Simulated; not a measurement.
# Step by step: ZnCdSe$_{2}$, relaxation of cell and atoms

Method: DFT, PBEsol, all-electron LAPW, scalar-relativistic.

Command: `dft run input.yaml --threads 1 --pin off --max-ram 3072MiB --backend cpu --events-out ev --progress --plain --runs-dir out` The run took 15 min on 1 thread of Intel(R) Xeon(R) Processor @ 2.50GHz (Skylake/Cascade Lake), on a shared host, peak memory 0.73 GiB.

```yaml
crystal:
  lattice:
    - [2.1124767937, 1.2196390455, 6.9168359716]
    - [-2.1124767937, 1.2196390455, 6.9168359716]
    - [0.0, -2.439278091, 6.9168359716]
  atoms:
    - { symbol: Zn, position: [0.500196, 0.500196, 0.500196] }
    - { symbol: Cd, position: [0.999172, 0.999172, 0.999172] }
    - { symbol: Se, position: [0.869654, 0.869654, 0.869654] }
    - { symbol: Se, position: [0.380978, 0.380978, 0.380978] }
kpoints:
  mp_grid: { grid: [7, 7, 7] }
scf:
  occupations: { method: fermi_dirac, width: 0.02 }
hamiltonian:
  xc: pbesol
  pseudopotentials: { kind: all_electron, lapw: { basis_error: 0.001 } }
output:
  forces: true
  stress: true
relax:
  f_tol: 0.005
  max_steps: 80
  cell: {}
```

Structure from Materials Project entry mp-1215486 (possibly hypothetical).

Each frame lists the cell vectors (Å), then Cartesian positions (Å) and forces (eV/Å). Free energies count from the first step, -333163.9203 eV.

The walk took 5 evaluations in all; steps that aren't listed are left out.

Step 1: E = 0.0 meV, P = -2.99 GPa

```
cell 2.1125 1.2196 6.9168 -2.1125 1.2196 6.9168 0.0000 -2.4393 6.9168
Zn    0.0000    0.0000   10.3793     0.000   0.000   0.001
Cd    0.0000    0.0000   20.7333     0.000   0.000  -0.048
Se    0.0000    0.0000   18.0458     0.000   0.000   0.055
Se    0.0000    0.0000    7.9055     0.000   0.000  -0.008
```

Step 2: E = -54.3 meV, P = 0.60 GPa

```
cell 2.0632 1.1912 6.7674 -2.0632 1.1912 6.7674 0.0000 -2.3824 6.7674
Zn    0.0000    0.0000   10.1634     0.000   0.000  -0.028
Cd    0.0000    0.0000   20.2660     0.000   0.000   0.074
Se    0.0000    0.0000   17.6827     0.000   0.000  -0.297
Se    0.0000    0.0000    7.7193     0.000   0.000   0.251
```

Step 3: E = -62.6 meV, P = -0.01 GPa

```
cell 2.0658 1.1927 6.8046 -2.0658 1.1927 6.8046 0.0000 -2.3854 6.8046
Zn    0.0000    0.0000   10.2200     0.000   0.000   0.018
Cd    0.0000    0.0000   20.3765     0.000   0.000  -0.015
Se    0.0000    0.0000   17.7477     0.000   0.000   0.069
Se    0.0000    0.0000    7.7942     0.000   0.000  -0.072
```

Question: How does the relaxation end?

Answer: It converges, with a = 4.131 Å, b = 4.131 Å, c = 20.426 Å, α = 90.00°, β = 90.00°, γ = 120.00° (conventional cell, space group R3m). The last solve (on a basis chosen afresh for the final cell, so its energy is not quite comparable) gives E = -63.1 meV, P = -0.02 GPa:
```
cell 2.0657 1.1926 6.8087 -2.0657 1.1926 6.8087 0.0000 -2.3852 6.8087
Zn    0.0000    0.0000   10.2254     0.000   0.000   0.001
Cd    0.0000    0.0000   20.3882     0.000   0.000  -0.002
Se    0.0000    0.0000   17.7657     0.000   0.000   0.001
Se    0.0000    0.0000    7.7926     0.000   0.000   0.000
```
